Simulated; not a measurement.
**What a change of settings does to a run on TiAu**

The cell is COD entry 1510312, as deposited and not checked against the literature; nothing was relaxed.

First run: DFT, LDA, PAW with the program's default frozen-core files, scalar-relativistic.

Command: `dft run input.yaml --threads 1 --pin off --max-ram 2048MiB --backend cpu --events-out ev --progress --plain --runs-dir out` The run took about 3.2 s on 1 thread of a shared machine.

```yaml
crystal:
  lattice:
    - [3.254, 0.0, 0.0]
    - [0.0, 3.254, 0.0]
    - [0.0, 0.0, 3.254]
  atoms:
    - { symbol: Ti, position: [0.5, 0.5, 0.5] }
    - { symbol: Au, position: [0.0, 0.0, 0.0] }
kpoints:
  mp_grid: { grid: [10, 10, 10] }
  band_path:
    path:
      - [0.0, 0.0, 0.0]
      - [0.0, 0.5, 0.0]
      - [0.5, 0.5, 0.0]
      - [0.0, 0.0, 0.0]
      - [0.5, 0.5, 0.5]
      - [0.0, 0.5, 0.0]
      - [0.5, 0.5, 0.5]
      - [0.5, 0.5, 0.0]
    npoints: 5
scf:
  occupations: { method: fermi_dirac, width: 0.08 }
hamiltonian:
  xc: lda
  pseudopotentials: { kind: paw }
output:
  forces: true
  stress: true
  eigenvalues: true
  efg: { contact_densities: true }
```

Result: converged; pressure -8.96 GPa; 6 SCF iterations.

Spin polarisation is left out, and whether a magnetic state lies lower isn't shown here.

No spin–orbit coupling, which matters for the heavy atoms here.

A second input differs as follows:

```diff
@@ -22,4 +22,5 @@
 scf:
   occupations: { method: fermi_dirac, width: 0.08 }
+  max_iter: 75
 hamiltonian:
   xc: lda
@@ -30,3 +31,4 @@
   eigenvalues: true
   efg: { contact_densities: true }
+total_charge: 0.5
```

Task: What is wrong with it, and what does the program do?

Result: The fault is a charge that the system can't hold (a charged periodic cell is solved on a neutralising background, which makes energy and pressure unphysical). The run converged; pressure -3.51 GPa; 7 SCF iterations. Such numbers aren't properties of the crystal. The log ends:
```
            electrostatic potential = -16456.901325 V   contact ρ = 13029062.651272 e/Å³
--- Band table (eV; the first three rows and the last of 56) ---
  k-point 0: bands = ["-89.3483", "-40.6246", "-40.6246", "-40.6246", "-40.3232", "-16.7781", "-16.7781", "-16.7781", "8.5156", "10.9050", "10.9050", "12.7307", "12.7307", "12.7307", "17.0842", "17.0842", "18.6372", "18.6372", "18.6372", "23.8518"]
  k-point 1: bands = ["-89.3483", "-40.6305", "-40.6244", "-40.6244", "-40.3187", "-16.7904", "-16.7775", "-16.7775", "8.6897", "10.9559", "11.0066", "12.6946", "12.6946", "12.7577", "16.9944", "17.1111", "18.4134", "18.4134", "18.5888", "22.9559"]
  k-point 2: bands = ["-89.3481", "-40.6451", "-40.6239", "-40.6239", "-40.3076", "-16.8224", "-16.7758", "-16.7758", "9.1812", "11.0959", "11.3030", "12.6017", "12.6017", "12.8303", "16.7527", "17.1078", "17.9315", "17.9315", "18.4602", "21.2540"]
  k-point 55: bands = ["-89.3468", "-40.6458", "-40.6458", "-40.6458", "-40.2926", "-16.8771", "-16.8771", "-16.8771", "11.4386", "11.4386", "11.4386", "13.8134", "13.8134", "15.0545", "15.0545", "15.0545", "18.8395", "18.8395", "19.4124", "24.4359"]
```
